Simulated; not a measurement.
The system is SnS.

```xyz
2
Lattice="0.0000 2.9000 2.9000 2.9000 0.0000 2.9000 2.9000 2.9000 0.0000" Properties=species:S:1:pos:R:3 pbc="T T T"
Sn    2.9000    2.9000    2.9000
S     0.0000    0.0000    0.0000
```

Measurements of this composition are mostly on another form, of space group No. 62.

Base run:

```yaml
Program: an electronic-structure code
Functional: revPBE
Potentials_or_basis: built-in PAW
Cutoff: "420 eV (not typed: the program's choice for these potentials)"
k_mesh: 8 × 8 × 8
Occupations: fermi-dirac, width 0.05 eV
Spin: no spin polarisation
```

Its results: pressure 2.6 GPa.

**Question.** After a change of settings the same cell gave: pressure 5.6 GPa. Which change was it?
A. functional from revPBE to PBE; occupations from fermi-dirac, width 0.05 eV to gaussian, width 0.012 eV
B. functional from revPBE to BLYP
C. functional from revPBE to RPBE
D. functional from revPBE to r2SCAN; cutoff from 420 eV (not typed: the program's choice for these potentials) to 500 eV (not typed: the program's choice for these potentials)

**Answer.** B.

Caveats: the PAW data sets come from PBE, with cores solved anew for the run's functional, which leaves a small shift of forces and pressure.

Time and hardware: 6 timed runs behind this (inputs of 2 atoms) took 0.83 to 6.7 s of wall time each (median 2.2 s), on 2 threads of Arm Neoverse V1. For example: PBE single point, 0.83 s; r2SCAN band structure, 6.7 s. Each time covers all that its run computed. The hosts were shared, so the times are rough. The program was a development build.
